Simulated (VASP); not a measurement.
Here is a VASP 6.6.1 calculation.

Contents of INCAR:

```
SYSTEM = TlCl
  PREC = Accurate
  ENCUT = 600
  EDIFF = 1E-7
  ISMEAR = -1
  SIGMA = 0.05
  LREAL = .False.
  LASPH = .True.
  NELM = 60
  ALGO = Normal
  ISIF = 3
  LWAVE = .False.
  LCHARG = .False.
  GGA = RE
  IVDW = 1
  IBRION = 2
  NSW = 40
  EDIFFG = -0.02
```

File KPOINTS:

```
regular mesh
0
Gamma
  7 7 7
  0 0 0
```

Contents of POSCAR:

```
TlCl
1.0
    0.0000000000      3.2195507644      3.2195507644
    3.2195507644      0.0000000000      3.2195507644
    3.2195507644      3.2195507644      0.0000000000
Tl Cl
1 1
Direct
    0.0000000000      0.0000000000      0.0000000000
    0.5000000000      0.5000000000      0.5000000000
```

Potentials or basis: VASP PAW PBE potentials, release 64 (Tl_d, Cl).

Command:

```bash
$ cat potpaw_PBE.64/Tl_d/POTCAR potpaw_PBE.64/Cl/POTCAR > POTCAR
$ mpirun -np 1 vasp_std > vasp.out
```

**Question.** Predict the band gap on the k mesh.

**Answer.** 2.88 eV, direct.

**Question.** Predict the dispersion energy per atom.

**Answer.** -0.430 eV.

Final structure:
```xyz
2
Lattice="0.0000 3.2196 3.2196 3.2196 0.0000 3.2196 3.2196 3.2196 0.0000" Properties=species:S:1:pos:R:3 pbc="T T T"
Tl    0.0000    0.0000    0.0000
Cl    3.2196    3.2196    3.2196
```

Caveat: the relaxation stopped at its first step, so nothing moved; spin-orbit coupling is left out, which as a rule narrows the gap of such compounds by several tenths of an eV; an odd mesh through Γ misses points on the zone boundary, where band edges often lie. Expect the measured gap to be larger: semilocal functionals such as revPBE lack the derivative discontinuity.

Run time: the revPBE+D2 cell relaxation behind this (2 atoms in its input) took 13 s (wall time) on one MPI rank of AMD EPYC 9R45 (Zen 5). The host was shared, so the time is rough.
